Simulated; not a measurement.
A run of the program:

input.yaml

```yaml
crystal:
  lattice:
    - [-2.0921672571, 2.0921672571, 4.9407751216]
    - [2.0921672571, -2.0921672571, 4.9407751216]
    - [2.0921672571, 2.0921672571, -4.9407751216]
  atoms:
    - { symbol: La, position: [0.0, 0.0, 0.0] }
    - { symbol: Ge, position: [0.36339412, 0.36339412, 0.0] }
    - { symbol: Ge, position: [0.63660588, 0.63660588, 0.0] }
    - { symbol: Ni, position: [0.75, 0.25, 0.5], spin: 1.0 }
    - { symbol: Ni, position: [0.25, 0.75, 0.5], spin: 1.0 }
hamiltonian:
  xc: pbe
  pseudopotentials: { kind: paw }
magnetization:
  spin_polarized: true
kpoints:
  mp_grid: { grid: [9, 9, 9] }
scf:
  occupations: { method: fermi_dirac, width: 0.05 }
output:
  forces: true
  stress: true
  eigenvalues: true
  write_density: true
  write_potential: true
  elf: true
  volumetric_format: npy
```

Potentials or basis: built-in PAW.

Run with:

```console
$ dft run input.yaml --threads 2 --pin off --max-ram 5632MiB --backend cpu --events-out ev --progress --plain --runs-dir out
```

Hardware: 2 threads of Arm Neoverse V2 (shared host).

Q: Estimate the wall time of this run.

A: It took 42 s on 2 threads of Arm Neoverse V2 (shared host), peak memory 0.74 GiB. Counts: scf iterations 16, plane waves 1661, k points 75, bands 47.
